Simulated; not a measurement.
C4F6 on a (111) slab of InAs (F-43m (No. 216)), 4 planes, outer planes In (top) and As (bottom), 1 a cell of 64.7 Å², relaxed and still whole (its atoms last):

```yaml
crystal:
  lattice:
    - [8.64386, 0.00000, 0.00000]
    - [-4.32193, 7.48580, 0.00000]
    - [0.00000, 0.00000, 22.41105]
  atoms:
    - { symbol: As, position: [0.50000, 0.00000, 0.35697] }
    - { symbol: As, position: [0.50000, 0.50000, 0.35697] }
    - { symbol: As, position: [0.00000, 0.00000, 0.35697] }
    - { symbol: As, position: [0.00000, 0.50000, 0.35697] }
    - { symbol: In, position: [0.16667, 0.83333, 0.39633] }
    - { symbol: In, position: [0.16667, 0.33333, 0.39633] }
    - { symbol: In, position: [0.66667, 0.83333, 0.39633] }
    - { symbol: In, position: [0.66667, 0.33333, 0.39633] }
    - { symbol: As, position: [0.66566, 0.83371, 0.52338] }
    - { symbol: As, position: [0.63700, 0.32044, 0.52163] }
    - { symbol: As, position: [0.18248, 0.86619, 0.52175] }
    - { symbol: As, position: [0.18106, 0.31813, 0.52138] }
    - { symbol: In, position: [0.31748, 0.65962, 0.53595] }
    - { symbol: In, position: [0.33455, 0.16968, 0.59204] }
    - { symbol: In, position: [0.84103, 0.66197, 0.53741] }
    - { symbol: In, position: [0.83953, 0.18116, 0.53681] }
    - { symbol: F, position: [0.92221, 0.33499, 0.68168] }
    - { symbol: C, position: [0.97172, 0.50522, 0.68949] }
    - { symbol: F, position: [0.83339, 0.53056, 0.69399] }
    - { symbol: C, position: [0.14207, 0.63959, 0.69388] }
    - { symbol: F, position: [0.16805, 0.80605, 0.70141] }
    - { symbol: C, position: [0.30122, 0.62375, 0.69308] }
    - { symbol: F, position: [0.27537, 0.45716, 0.70000] }
    - { symbol: C, position: [0.47198, 0.75824, 0.68842] }
    - { symbol: F, position: [0.52138, 0.92849, 0.68160] }
    - { symbol: F, position: [0.60961, 0.73222, 0.69254] }
```

The calculation used an electronic-structure code, DFT PBE+D3(BJ), scalar-relativistic, plane waves, PAW. Plane waves to 420 eV, a k mesh through Γ of 3×3×1 on the computed 26-atom cell and Gaussian smearing (0.10 eV); no spin polarisation. A dipole correction removes the field between periodic images along c.

It binds with 0.51 eV a molecule against the clean slab and the free molecule (no zero-point or thermal terms); its shortest contact is F–In 3.44 Å. Take first-order desorption with no barrier to adsorption, no reaction on the face and an assumed prefactor of 10^13 s⁻¹.

Question: How long does a molecule stay at 400 K?

Answer: τ = ν⁻¹·exp(E/k_BT) with k_BT = 0.0345 eV: E/k_BT = 14.8, so τ ≈ 3×10^-7 s. At about one hit a site a second (10⁻⁶ mbar) the coverage is near τ × 1 s⁻¹, so a layer needs roughly 4×10^0 mbar.

Question: Where does its peak lie in a desorption experiment heated at 2 K/s?

Answer: The peak obeys E/(k_B·T_p²) = (ν/β)·exp(−E/k_BT_p). Solving gives T_p ≈ 191 K (E/k_BT_p = 31.1). An error of 0.1 eV in E moves it by about 37 K, and larger molecules have larger prefactors, which lowers it.

Question: Is this physisorption or chemisorption?

Answer: The tightest contact, C–In 3.53 Å, is 1.62 times the sum of covalent radii, and deformation and lateral interaction add up to -0.09 eV; about 0.05 e cross the plane between them. This is physisorption.

The clean reference is an ideal cut relaxed in this small cell. Real faces with dangling bonds reconstruct or are passivated, and a lower clean face would weaken the binding, shorten τ and lower T_p.

Wall times, where recorded: PBE+D3(BJ) cell relaxation (2 atoms), 4.5 s on 8 threads; PBE+D3(BJ) single point (3 runs, 10 to 26 atoms), 6 to 31 s each on 4 threads; PBE+D3(BJ) relaxation (4 runs, 10 to 26 atoms), 28 s to 15 min each on 4 threads. They ran on various AMD EPYC and Intel Xeon processors. Launch command of the longest: `dft run input.yaml --threads 4 --pin off --max-ram 10240MiB --backend cpu --events-out ev --progress --plain --runs-dir out`. Each time covers all that its run computed. The hosts were shared with other jobs. The program was a development build.
